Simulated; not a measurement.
All numbers below come from an electronic-structure code, DFT PBE, scalar-relativistic, plane waves, PAW. All cells share a 420 eV cutoff and Γ-centred k meshes spaced at most about 0.3 Å⁻¹ (about 0.25 or finer for metals, 2π included). No spin polarisation.

Temperature and zero-point effects are left out.

Problem. Order these relaxed structures of TeWS by energy, lowest first, with the energy over the lowest of them.
A.

```cif
data_structure
_symmetry_space_group_name_H-M 'P3m1'
_symmetry_Int_Tables_number 156
_cell_length_a 3.3566
_cell_length_b 3.3566
_cell_length_c 24.1570
_cell_angle_alpha 90.000
_cell_angle_beta 90.000
_cell_angle_gamma 120.000
_cell_volume 235.70
loop_
_atom_site_label
_atom_site_type_symbol
_atom_site_symmetry_multiplicity
_atom_site_Wyckoff_symbol
_atom_site_fract_x
_atom_site_fract_y
_atom_site_fract_z
_atom_site_occupancy
Te1 Te 1 b 0.33333 0.66667 0.53626 1
Te2 Te 1 b 0.33333 0.66667 0.37898 1
W1 W 1 b 0.33333 0.66667 0.14424 1
W2 W 1 c 0.66667 0.33333 0.45764 1
S1 S 1 c 0.66667 0.33333 0.08151 1
S2 S 1 c 0.66667 0.33333 0.20698 1
```

B.

```cif
data_structure
_symmetry_space_group_name_H-M 'P4/nmm:1'
_symmetry_Int_Tables_number 129
_cell_length_a 4.3980
_cell_length_b 4.3980
_cell_length_c 7.4991
_cell_angle_alpha 90.000
_cell_angle_beta 90.000
_cell_angle_gamma 90.000
_cell_volume 145.05
loop_
_atom_site_label
_atom_site_type_symbol
_atom_site_symmetry_multiplicity
_atom_site_Wyckoff_symbol
_atom_site_fract_x
_atom_site_fract_y
_atom_site_fract_z
_atom_site_occupancy
Te1 Te 2 c 0.50000 0.00000 0.24769 1
W1 W 2 a 0.50000 0.50000 0.00000 1
S1 S 2 c 0.50000 0.00000 0.83099 1
```

Solution. A (0 meV/atom), B (292 meV/atom). Forms: A P3m1; B P4/nmm. Counting S or Te atoms around W (for each partner element, those within 1.25 times its shortest distance or 1.15 times the sum of covalent radii, where it is the nearest in units of that sum or under 1.3): A has W 6; B has W 8. Origin: A, reached from a Materials Project cell; B, invented.

Weakly bound directions are ill-defined at this level, which has no dispersion term (P3m1, P4/nmm), and this can change margins and order among such cells. Spin–orbit coupling, which can matter for Te and W, is left out. Cells relaxed within their symmetry can be saddle points. Some structure types and database cells were kept out of the candidates from the start, so a known form may be missing.
